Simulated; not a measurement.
# Two runs on InTe

The cell comes from COD entry 1537681, which wasn't checked; take it as a given geometry. The listed cell was then made from it by scaling, straining or moving an atom.

First run: DFT, PBE, all-electron LAPW, scalar-relativistic.

Command: `dft run input.yaml --threads 1 --pin off --max-ram 2048MiB --backend cpu --events-out ev --progress --plain --runs-dir out` The run took 50 s on 1 thread of Arm Neoverse V1, with other jobs on the host, peak memory 0.47 GiB.

```yaml
crystal:
  lattice:
    - [0.0, 2.885, 2.885]
    - [2.885, 0.0, 2.885]
    - [2.885, 2.885, 0.0]
  atoms:
    - { symbol: In, position: [-0.0051993068, 0.0051993068, 0.0051993068] }
    - { symbol: Te, position: [0.5, 0.5, 0.5] }
kpoints:
  mp_grid: { grid: [10, 10, 10] }
scf:
  occupations: { method: fermi_dirac, width: 0.03 }
hamiltonian:
  xc: pbe
  pseudopotentials: { kind: all_electron, lapw: { basis_error: 0.0005 } }
output:
  forces: true
  stress: true
  eigenvalues: true
```

Result: converged; pressure 19.74 GPa; largest force 0.152 eV/Å; 6 SCF iterations.

No spin–orbit coupling, which matters for the heavy atoms here.

A second input differs as follows:

```diff
@@ -8,7 +8,8 @@
     - { symbol: Te, position: [0.5, 0.5, 0.5] }
 kpoints:
-  mp_grid: { grid: [10, 10, 10] }
+  mp_grid: { grid: [1, 1, 1] }
 scf:
   occupations: { method: fermi_dirac, width: 0.03 }
+  max_iter: 80
 hamiltonian:
   xc: pbe
```

Q: What is wrong with it, and what does the program do?

A: The fault is one k-point for a small cell. The run converged; energy at zero smearing +6296.2 meV/atom from the first run; pressure 69.5 GPa; largest force 0.403 eV/Å; 8 SCF iterations. Such numbers aren't properties of the crystal. The log ends:
```
  Basis errors (estimates in eV, not in F): energy 2.0e-4 per atom: plane waves 1.8e-4 (9.7e-5 summed), levels above the bands 1.1e-94, relativity 3.0e-8, radial functions 2.3e-5, core shells 5.9e-8; eigenvalues (radial functions only) 4.3e-7; not estimated: angular momenta, meshes, grids; target (lapw.basis_error) 5.0e-4; muffin-tin radii In 1.438 Å, Te 1.417 Å
--- Forces (eV/Å), atoms counted from 1 ---
  atom   1  In    -0.40291884     0.00000000     0.00000000
  atom   2  Te     0.40295254    -0.00000000     0.00000000
  max |Σ_I F_I| component: 3.37e-5 eV/Å
--- Stress (GPa, compression-positive) ---
       69.603859      -0.000000       0.000000
       -0.000000      69.482304       0.000000
        0.000000       0.000000      69.482304
  P = ⅓ Tr σ = 69.5228 GPa (695.228 kbar)
--- Band table (eV) ---
  k-point 0: bands = ["-140.9048", "-100.2314", "-90.9666", "-90.9664", "-90.9664", "-58.6918", "-58.6918", "-58.6915", "-18.4256", "-18.4256", "-18.4253", "-18.4014", "-18.4010", "0.7346", "0.7346", "0.7346", "0.7631", "0.7634", "3.1983", "15.3173", "15.3197", "15.3197", "15.9287", "22.3065", "22.3065", "22.3983", "22.4201"]
```
